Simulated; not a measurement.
# LiBr under changes of volume

One of the cells (20.812 Å³/atom); the others are scaled copies at fixed shape and fractional positions:

```
Br Li
1.0
     0.00000    2.75065    2.75065
     2.75065    0.00000    2.75065
     2.75065    2.75065    0.00000
Br Li
1 1
Direct
  0.50000 0.50000 0.50000
  0.00000 0.00000 0.00000
```

```yaml
Program: an electronic-structure code
Functional: r2SCAN
Potentials_or_basis: all-electron LAPW, scalar-relativistic
Cutoff: 142 eV (chosen from the basis error)
Basis_error_allowed: 0.001 eV/atom
k_mesh: 8 × 8 × 8
Occupations: fermi-dirac, width 0.05 eV
Spin: no spin polarisation
```

```tsv
volume (Å³/atom)	energy over the lowest point (meV/atom)	pressure (GPa)	gap on the mesh (eV)
19.563	?	?	?
19.979	1.38	0.9	6.02
20.395	0.00	0.2	5.92
20.812	0.15	-0.3	5.82
21.228	1.66	-0.8	5.73
21.644	4.43	-1.3	5.64
22.060	8.28	-1.7	5.55
```

**Question.** What does the run at 19.563 Å³/atom give?

**Answer.** Energy over the lowest point 4.49 meV/atom; pressure 1.6 GPa; gap on the mesh 6.13 eV.

Worked out: A Birch-Murnaghan fit of order 3 (a polynomial in V^(-2/3)) to the other rows has its minimum at 20.56 Å³/atom with B0 = V·E''(V) = 28 GPa and B' = 4.3. It gives 4.47 meV/atom at 19.563 Å³/atom, against the run's 4.49, and -dE/dV = 1.5 GPa, against 1.6. A straight line through the other rows of the gap, of slope -4.73 eV per unit of ln V (its deformation potential), extrapolates to 6.12 eV, against the run's 6.13.

Energies are extrapolated to zero smearing.

Spin-orbit coupling on Br is left out.

Run times: 7 timed runs behind this (r2SCAN single point; inputs of 2 atoms) took 2.9 to 3.2 s of wall time each (median 3 s), on one thread of Intel Xeon Platinum 8488C (Sapphire Rapids). Launch command: `dft run input.yaml --threads 1 --pin off --max-ram 3072MiB --backend cpu --events-out ev --progress --plain --runs-dir out`. The hosts were shared, so the times are rough. The program was a development build.
